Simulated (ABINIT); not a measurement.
# SnSe2 (P-3m1) in ABINIT: further runs, part 2 of 3

ABINIT 10.8.3 (patched build).

### Step 3. Single point, PBEsol

Contents of run.abi:

```
pp_dirpath "./"
pseudos "Sn.upf, Se.upf"

acell 3.811 3.811 6.136 Angstrom
rprim
     1.0000000000     0.0000000000     0.0000000000
    -0.5000000000     0.8660254038     0.0000000000
     0.0000000000     0.0000000000     1.0000000000
ntypat 2
znucl 50 34
natom 3
typat 1 2 2
xred
     0.0000000000     0.0000000000     0.0000000000
     0.6666666667     0.3333333333     0.7510000000
     0.3333333333     0.6666666667     0.2490000000

ecut 1061.244064 eV

kptopt 1
ngkpt 6 6 4
nshiftk 1
shiftk 0.0 0.0 0.0

ixc -116133

nband 28
occopt 3
tsmear 0.00183747

nstep 100
tolvrs 1.0e-10

iomode 3
prtwf 0
prtden 0
prteig 0
prtebands 0
enunit 2
```

Potentials or basis: PseudoDojo NC SR PBEsol v0.4.1 standard.

Started as:

```console
$ mpirun --bind-to none -np 4 abinit run.abi > log 2>&1
```

run.abo:

```text
.Version 10.8.3 of ABINIT
 Symmetries : space group P-3 m 1 (#164); Bravais hP (primitive hexag.)
================================================================================
 Values of the parameters that define the memory need of the present run
     intxc =       0    ionmov =       0      iscf =       7    lmnmax =       6
     lnmax =       6     mgfft =      72  mpssoang =       3    mqgrid =    3260
     natom =       3  nloc_mem =       1    nspden =       1   nspinor =       1
    nsppol =       1      nsym =      12    n1xccc =    2501    ntypat =       2
    occopt =       3   xclevel =       2
       mpw =        6078          nfft =      145800          nkpt =          24
================================================================================
================================================================================

--------------------------------------------------------------------------------
------------- Echo of variables that govern the present computation ------------
--------------------------------------------------------------------------------
 -outvars: echo values of preprocessed input variables --------
            acell      7.2017462658E+00  7.2017462658E+00  1.1595359509E+01 Bohr
              amu      1.18710000E+02  7.89600000E+01
             ecut      3.90000000E+01 Hartree
           enunit           2
              ixc     -116133
         kptrlatt        6    0    0      0    6    0      0    0    4
          kptrlen      4.32104776E+01
            natom           3
            nband          28
            ngfft          45      45      72
             nkpt          24
            nstep         100
             nsym          12
           ntypat           2
           occopt           3
           prtden           0
        prtebands           0
           prteig           0
            prtwf           0
            rprim      1.0000000000E+00  0.0000000000E+00  0.0000000000E+00
                      -5.0000000000E-01  8.6602540380E-01  0.0000000000E+00
                       0.0000000000E+00  0.0000000000E+00  1.0000000000E+00
          spgroup         164
           tolvrs      1.00000000E-10
           tsmear      1.83747000E-03 Hartree
[... 147 lines left out ...]
 Eigenvalues (hartree) for nkpt=  24  k points:
 kpt#   1, nband= 28, wtk=  0.00694, kpt=  0.0000  0.0000  0.0000 (reduced coord)
  -1.58724   -1.58724   -1.58723   -1.58723   -1.58533   -1.58533   -1.58531   -1.58531
  -1.58465   -1.58465   -0.64319   -0.64319   -0.64171   -0.64119   -0.64119   -0.37932
  -0.31342   -0.08788    0.11107    0.11107    0.12215    0.12215    0.13707    0.17259
   0.24129    0.30510    0.30510    0.43215
      occupation numbers for kpt#   1
   2.00000    2.00000    2.00000    2.00000    2.00000    2.00000    2.00000    2.00000
   2.00000    2.00000    2.00000    2.00000    2.00000    2.00000    2.00000    2.00000
   2.00000    2.00000    2.00000    2.00000    2.00000    2.00000    1.99839    0.00001
   0.00000    0.00000    0.00000    0.00000
 prteigrs : prtvol=0 or 1, do not print more k-points.

 Fermi (or HOMO) energy (eV) =   4.08612   Average Vxc (eV)= -10.20587
 Eigenvalues (   eV  ) for nkpt=  24  k points:
 kpt#   1, nband= 28, wtk=  0.00694, kpt=  0.0000  0.0000  0.0000 (reduced coord)
 -43.19104  -43.19104  -43.19083  -43.19083  -43.13912  -43.13912  -43.13859  -43.13859
 -43.12066  -43.12054  -17.50204  -17.50204  -17.46192  -17.44767  -17.44767  -10.32182
  -8.52864   -2.39145    3.02230    3.02230    3.32400    3.32400    3.73000    4.69635
   6.56578    8.30210    8.30210   11.75943
 prteigrs : prtvol=0 or 1, do not print more k-points.

--- !EnergyTerms
iteration_state     : {dtset: 1, }
comment             : Components of total free energy in Hartree
kinetic             :  2.03922955199994E+02
hartree             :  9.60087077027367E+01
xc                  : -6.98180970754628E+01
Ewald energy        : -1.70524006996437E+02
psp_core            :  8.01988238232346E+00
local_psp           : -2.61099744097052E+02
non_local_psp       : -1.27393530423938E+02
internal            : -3.20883833307835E+02
'-kT*entropy'       : -2.02846019047431E-06
total_energy        : -3.20883835336295E+02
total_energy_eV     : -8.73169398342770E+03
band_energy         : -3.90273038727338E+01
...

 Cartesian components of stress tensor (hartree/bohr^3)
  sigma(1 1)= -6.33012462E-05  sigma(3 2)=  0.00000000E+00
  sigma(2 2)= -6.33012468E-05  sigma(3 1)=  0.00000000E+00
  sigma(3 3)= -1.17567342E-04  sigma(2 1)=  0.00000000E+00

-Cartesian components of stress tensor (GPa)         [Pressure=  2.3946E+00 GPa]
- sigma(1 1)= -1.86238696E+00  sigma(3 2)=  0.00000000E+00
- sigma(2 2)= -1.86238698E+00  sigma(3 1)=  0.00000000E+00
- sigma(3 3)= -3.45895063E+00  sigma(2 1)=  0.00000000E+00

== END DATASET(S) ==============================================================
================================================================================

 -outvars: echo values of variables after computation  --------
            acell      7.2017462658E+00  7.2017462658E+00  1.1595359509E+01 Bohr
           etotal     -3.2088383534E+02
            fcart      9.9703419097E-29  5.7563795854E-29 -0.0000000000E+00
                       3.9881367639E-28  2.3025518342E-28 -1.2082734197E-02
                      -4.9851709549E-28 -2.8781897927E-28  1.2082734197E-02
            rprim      1.0000000000E+00  0.0000000000E+00  0.0000000000E+00
                      -5.0000000000E-01  8.6602540380E-01  0.0000000000E+00
                       0.0000000000E+00  0.0000000000E+00  1.0000000000E+00
           strten     -6.3301246208E-05 -6.3301246759E-05 -1.1756734239E-04
                       0.0000000000E+00  0.0000000000E+00  0.0000000000E+00
           xangst      0.0000000000E+00  0.0000000000E+00  0.0000000000E+00
                       1.9055000000E+00  1.1001409380E+00  4.6081360000E+00
                       3.9252476502E-17  2.2002818759E+00  1.5278640000E+00
             xred      0.0000000000E+00  0.0000000000E+00  0.0000000000E+00
                       6.6666666667E-01  3.3333333333E-01  7.5100000000E-01
                       3.3333333333E-01  6.6666666667E-01  2.4900000000E-01
 Calculation completed.
```

Hardware: 4 MPI ranks of Intel Xeon 6975P-C (Granite Rapids), shared host.

What came out:

| Quantity | Value |
| --- | --- |
| Free energy | -8731.6940 eV |
| Pressure | 2.4 GPa |
| Largest force | 0.621 eV/Å |
| Band gap on the k mesh | 0.72 eV, indirect (least direct gap 0.97 eV) |
| Valence electrons inside the program's atomic spheres | Sn 10.49; Se 13.22 |

Forces in eV/Å, atoms in the order of the input:
```
Sn   0.000  0.000  0.000
Se   0.000  0.000 -0.621
Se   0.000  0.000  0.621
```

Caveat: spin-orbit coupling is left out, which moves the levels of the heavy elements; this functional lacks dispersion, which binds the layers, so the pressure and a relaxed spacing across them are unreliable.

### Step 4. Relaxation of cell and atoms, PBEsol

Contents of run.abi:

```
# Pseudopotentials
pp_dirpath "./"
pseudos "Sn.upf, Se.upf"

# Structure
acell 7.2017462609 7.2017462609 11.5953595007
rprim
     1.0000000000     0.0000000000     0.0000000000
    -0.5000000000     0.8660254038     0.0000000000
     0.0000000000     0.0000000000     1.0000000000
ntypat 2
znucl 50 34
natom 3
typat 1 2 2
chkprim 0
chksymtnons 0
tolsym 1.0e-6
xred
            0.0            0.0            0.0
            2/3            1/3   0.7510000000
            1/3            2/3   0.2490000000

# Plane-wave basis
ecut 43.0
ecutsm 0.5

# k points
kptopt 1
ngkpt 6 6 4
nshiftk 1
shiftk 0.0 0.0 0.0

# Exchange and correlation
ixc -116133

# Bands and occupations
nband 28
occopt 3
tsmear 0.05 eV

# SCF cycle
nstep 80
tolvrs 1.0e-12

# Output
iomode 3
prteig 0
prtebands 0
prtwf 0
prtden 0

# Relaxation
ionmov 2
optcell 2
ntime 50
tolmxf 2.0e-5
dilatmx 1.08
```

Potentials or basis: PseudoDojo NC SR PBEsol v0.4.1 standard.

Started as:

```console
$ mpirun --bind-to none -np 4 abinit run.abi > log 2>&1
```

run.abo:

```text
.Version 10.8.3 of ABINIT
 Symmetries : space group P-3 m 1 (#164); Bravais hP (primitive hexag.)
================================================================================
 Values of the parameters that define the memory need of the present run
     intxc =       0    ionmov =       2      iscf =       7    lmnmax =       6
     lnmax =       6     mgfft =      75  mpssoang =       3    mqgrid =    3697
     natom =       3  nloc_mem =       1    nspden =       1   nspinor =       1
    nsppol =       1      nsym =      12    n1xccc =    2501    ntypat =       2
    occopt =       3   xclevel =       2
       mpw =        8862          nfft =      172800          nkpt =          24
================================================================================
================================================================================

--------------------------------------------------------------------------------
------------- Echo of variables that govern the present computation ------------
--------------------------------------------------------------------------------
 -outvars: echo values of preprocessed input variables --------
            acell      7.2017462609E+00  7.2017462609E+00  1.1595359501E+01 Bohr
              amu      1.18710000E+02  7.89600000E+01
          chkprim           0
      chksymtnons           0
          dilatmx      1.08000000E+00
             ecut      4.30000000E+01 Hartree
           ecutsm      5.00000000E-01 Hartree
           ionmov           2
              ixc     -116133
         kptrlatt        6    0    0      0    6    0      0    0    4
          kptrlen      4.32104776E+01
            natom           3
            nband          28
            ngfft          48      48      75
             nkpt          24
            nstep          80
             nsym          12
            ntime          50
           ntypat           2
           occopt           3
          optcell           2
           prtden           0
        prtebands           0
           prteig           0
            prtwf           0
            rprim      1.0000000000E+00  0.0000000000E+00  0.0000000000E+00
                      -5.0000000000E-01  8.6602540380E-01  0.0000000000E+00
                       0.0000000000E+00  0.0000000000E+00  1.0000000000E+00
          spgroup         164
           tolmxf      2.00000000E-05
           tolsym      1.00000000E-06
           tolvrs      1.00000000E-12
           tsmear      1.83746611E-03 Hartree
            typat      1  2  2
           xangst      0.0000000000E+00  0.0000000000E+00  0.0000000000E+00
                       1.9054999987E+00  1.1001409372E+00  4.6081359969E+00
                      -7.0517665732E-17  2.2002818744E+00  1.5278639990E+00
            xcart      0.0000000000E+00  0.0000000000E+00  0.0000000000E+00
                       3.6008731304E+00  2.0789650712E+00  8.7081149850E+00
                      -1.3325907527E-16  4.1579301424E+00  2.8872445157E+00
             xred      0.0000000000E+00  0.0000000000E+00  0.0000000000E+00
                       6.6666666667E-01  3.3333333333E-01  7.5100000000E-01
                       3.3333333333E-01  6.6666666667E-01  2.4900000000E-01
            znucl       50.00000   34.00000

================================================================================

 chkinp: Checking input parameters for consistency.

================================================================================
== DATASET  1 ==================================================================

--- !DatasetInfo
iteration_state: {dtset: 1, }
dimensions: {natom: 3, nkpt: 24, mband: 28, nsppol: 1, nspinor: 1, nspden: 1, mpw: 8862, }
cutoff_energies: {ecut:  43.0, pawecutdg:  -1.0, }
electrons: {nelect:   4.60000000E+01, charge:   0.00000000E+00, occopt:   3.00000000E+00, tsmear:   1.83746611E-03, }
meta: {optdriver: 0, ionmov: 2, optcell: 2, iscf: 7, paral_kgb: 0, }
...
[... 1756 lines left out ...]
           Absolute (Ha)=-1.71266E-08
           Relative     =-5.33729E-11

 At Broyd/MD step  16, gradients are converged :
  max grad (force/stress) = 2.1790E-06 < tolmxf= 2.0000E-05 ha/bohr (free atoms)

================================================================================

 ----iterations are completed or convergence reached----

 Mean square residual over all n,k,spin=   97.174E-16; max=  37.861E-13
 reduced coordinates (array xred) for    3 atoms
       0.000000000000      0.000000000000      0.000000000000
       0.666666666667      0.333333333333      0.741140810832
       0.333333333333      0.666666666667      0.258859189168
 rms dE/dt=  3.3873E-06; max dE/dt=  7.1856E-06; dE/dt below (all hartree)
    1       0.000000000000      0.000000000000      0.000000000000
    2       0.000000000000      0.000000000000     -0.000007185582
    3       0.000000000000      0.000000000000      0.000007185582

 cartesian coordinates (angstrom) at end:
    1      0.00000000000000     0.00000000000000     0.00000000000000
    2      1.91418131264927     1.10515309615566     4.53704367115635
    3      0.00000000000000     2.21030619231133     1.58465898621752

 cartesian forces (hartree/bohr) at end:
    1      0.00000000000000     0.00000000000000     0.00000000000000
    2     -0.00000000000000    -0.00000000000000     0.00000062114190
    3      0.00000000000000     0.00000000000000    -0.00000062114190
 frms,max,avg= 2.9280910E-07 6.2114190E-07   0.000E+00  0.000E+00  0.000E+00 h/b

 cartesian forces (eV/Angstrom) at end:
    1      0.00000000000000     0.00000000000000     0.00000000000000
    2     -0.00000000000000    -0.00000000000000     0.00003194040069
    3      0.00000000000000     0.00000000000000    -0.00003194040069
 frms,max,avg= 1.5056849E-05 3.1940401E-05   0.000E+00  0.000E+00  0.000E+00 e/A
 length scales=  7.234556872476  7.234556872573 11.568341446679 bohr
              =  3.828362625299  3.828362625350  6.121702657374 angstroms
 Fermi (or HOMO) energy (hartree) =   0.14716   Average Vxc (hartree)=  -0.37567
 Eigenvalues (hartree) for nkpt=  24  k points:
 kpt#   1, nband= 28, wtk=  0.00694, kpt=  0.0000  0.0000  0.0000 (reduced coord)
  -1.58920   -1.58920   -1.58920   -1.58920   -1.58797   -1.58797   -1.58795   -1.58795
  -1.58755   -1.58754   -0.64351   -0.64351   -0.64226   -0.64179   -0.64179   -0.37322
  -0.31181   -0.09615    0.11427    0.11427    0.12236    0.12236    0.13346    0.16547
   0.24423    0.30363    0.30363    0.43113
      occupation numbers for kpt#   1
   2.00000    2.00000    2.00000    2.00000    2.00000    2.00000    2.00000    2.00000
   2.00000    2.00000    2.00000    2.00000    2.00000    2.00000    2.00000    2.00000
   2.00000    2.00000    2.00000    2.00000    2.00000    2.00000    1.99884    0.00009
   0.00000    0.00000    0.00000    0.00000
 prteigrs : prtvol=0 or 1, do not print more k-points.

--- !EnergyTerms
iteration_state     : {dtset: 1, itime: 16, icycle: 1, }
comment             : Components of total free energy in Hartree
kinetic             :  2.03863371860504E+02
hartree             :  9.37217151098887E+01
xc                  : -6.97846519146992E+01
Ewald energy        : -1.72708118895782E+02
psp_core            :  7.96586387721974E+00
local_psp           : -2.56528776571581E+02
non_local_psp       : -1.27414951155629E+02
internal            : -3.20885547690079E+02
'-kT*entropy'       : -5.46028732237595E-06
total_energy        : -3.20885553150366E+02
total_energy_eV     : -8.73174072752988E+03
band_energy         : -3.90663948420112E+01
...

 rms coord change=  4.6477E-03   atom, delta coord (reduced):
     1        0.000000000000      0.000000000000      0.000000000000
     2       -0.000000000000      0.000000000000     -0.009859189168
     3        0.000000000000     -0.000000000000      0.009859189168

 Cartesian components of stress tensor (hartree/bohr^3)
  sigma(1 1)=  2.17902958E-08  sigma(3 2)=  0.00000000E+00
  sigma(2 2)=  2.17897499E-08  sigma(3 1)=  0.00000000E+00
  sigma(3 3)= -1.67441451E-09  sigma(2 1)=  0.00000000E+00

-Cartesian components of stress tensor (GPa)         [Pressure= -4.1097E-04 GPa]
- sigma(1 1)=  6.41092637E-04  sigma(3 2)=  0.00000000E+00
- sigma(2 2)=  6.41076574E-04  sigma(3 1)=  0.00000000E+00
- sigma(3 3)= -4.92629757E-05  sigma(2 1)=  0.00000000E+00

== END DATASET(S) ==============================================================
================================================================================

 -outvars: echo values of variables after computation  --------
            acell      7.2345568725E+00  7.2345568726E+00  1.1568341447E+01 Bohr
           etotal     -3.2088555315E+02
            fcart      2.9775371408E-28  8.5954093487E-28  7.0586078938E-23
                      -2.9775371408E-28 -1.2033573088E-27  6.2114189946E-07
                       0.0000000000E+00  3.4381637395E-28 -6.2114189946E-07
            rprim      1.0000000000E+00  0.0000000000E+00  0.0000000000E+00
                      -4.9999999999E-01  8.6602540379E-01  0.0000000000E+00
                       0.0000000000E+00  0.0000000000E+00  1.0000000000E+00
           strten      2.1790295823E-08  2.1789749862E-08 -1.6744145098E-09
                       0.0000000000E+00  0.0000000000E+00  0.0000000000E+00
           xangst      7.9896198036E-28  3.3796826439E-27  2.1704127106E-19
                       1.9141813126E+00  1.1051530962E+00  4.5370436712E+00
                       1.6967508123E-15  2.2103061923E+00  1.5846589862E+00
             xred      7.1838091992E-28  1.0193708774E-27  3.5454396139E-20
                       6.6666666667E-01  3.3333333333E-01  7.4114081083E-01
                       3.3333333333E-01  6.6666666667E-01  2.5885918917E-01
 Calculation completed.
```

Hardware: 4 MPI ranks of Intel Xeon 6975P-C (Granite Rapids), shared host.

Results:

- Free energy: -8731.7407 eV
- Relaxed volume: 25.90 Å³/atom
- Relaxed cell: a = 3.828 Å, b = 3.828 Å, c = 6.122 Å, α = 90.00°, β = 90.00°, γ = 120.00°
- Space group after relaxing (to 0.05 Å): P-3m1 (No. 164)
- Energy gained by relaxing: 13.1 meV/atom
- Ionic steps: 16
- Pressure after relaxing: 0.0 GPa
- Band gap on the k mesh: 0.67 eV, indirect (least direct gap 0.87 eV)

The path:
| step | energy change (eV) | largest force (eV/Å) | pressure (GPa) | volume (Å³) |
| --- | --- | --- | --- | --- |
| 1 | 0.0000 | 0.6216 | 2.77 | 77.18 |
| 2 | -0.0172 | 0.4641 | 1.88 | 77.83 |
| 3 | -0.0364 | 0.0827 | -0.16 | 79.45 |
| 4 | -0.0368 | 0.0568 | -0.26 | 79.49 |
| 5 | -0.0374 | 0.0120 | -0.33 | 79.40 |
| 6 | -0.0379 | 0.0052 | -0.24 | 79.15 |
| 7 | -0.0381 | 0.0036 | -0.09 | 78.91 |
| 8 | -0.0381 | 0.0143 | -0.01 | 78.83 |
| 9 | -0.0382 | 0.0222 | 0.03 | 78.77 |
| 10 | -0.0383 | 0.0347 | 0.09 | 78.64 |
| 11 | -0.0385 | 0.0481 | 0.17 | 78.40 |
| 12 | -0.0388 | 0.0538 | 0.23 | 78.00 |
| 13 | -0.0391 | 0.0389 | 0.18 | 77.70 |
| 14 | -0.0393 | 0.0121 | 0.06 | 77.63 |
| 15 | -0.0393 | 0.0008 | 0.00 | 77.69 |
| 16 | -0.0393 | 0.0000 | 0.00 | 77.70 |

Final structure:
```
Sn Se
1.0
     3.82836    0.00000    0.00000
    -1.91418    3.31546    0.00000
     0.00000    0.00000    6.12170
Sn Se
1 2
Direct
  0.00000 0.00000 0.00000
  0.66667 0.33333 0.74114
  0.33333 0.66667 0.25886
```

Caveat: spin-orbit coupling is left out, which moves the levels of the heavy elements; this functional lacks dispersion, which binds the layers, so the pressure and a relaxed spacing across them are unreliable.

(Part 2 of 3 ends here.)
